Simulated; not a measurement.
A plane-wave DFT run (scalar-relativistic PAW potentials unless the input names others): input and command.

```yaml
crystal:
  lattice:
    - [3.2788614501, 0.0, 0.0]
    - [-1.639430725, 2.8395773113, 0.0]
    - [0.0, 0.0, 19.8076873169]
  atoms:
    - { symbol: W, position: [0.6666666667, 0.3333333333, 0.0] }
    - { symbol: W, position: [0.3333333333, 0.6666666667, 0.6769338525] }
    - { symbol: W, position: [0.3333333333, 0.6666666667, 0.3230661475] }
    - { symbol: Se, position: [0.3333333333, 0.6666666667, 0.0850398707] }
    - { symbol: Se, position: [0.6666666667, 0.3333333333, 0.7620049391] }
    - { symbol: Se, position: [0.6666666667, 0.3333333333, 0.4081240016] }
    - { symbol: Se, position: [0.3333333333, 0.6666666667, 0.9149601293] }
    - { symbol: Se, position: [0.6666666667, 0.3333333333, 0.5918759984] }
    - { symbol: Se, position: [0.6666666667, 0.3333333333, 0.2379950609] }
basis:
  ecutwfc: 420
kpoints:
  mp_grid: { grid: [12, 12, 1] }
hamiltonian:
  xc: pbe
  dispersion: d3bj
scf:
  occupations: { method: gaussian, width: 0.02 }
  max_iter: 60
output:
  forces: true
  eigenvalues: true
  stress: true
magnetization:
  spin_polarized: [1, 2]
```

```bash
dft run input.yaml --threads 1 --pin off --max-ram 2560MiB --backend cpu --events-out ev --progress --plain --runs-dir out
```

Question: What is wrong with this input?

Answer: The program refuses it, because of a value of the wrong type (magnetization.spin_polarized: not typed → [1, 2]). Without that key it is accepted.

Abridged log:
```
Error: YAML parse error: error: line 31 column 19: expected string scalar
  --> <input>:31:19
   |
29 |   stress: true
30 | magnetization:
31 |   spin_polarized: [1, 2]
   |                   ^ expected string scalar
```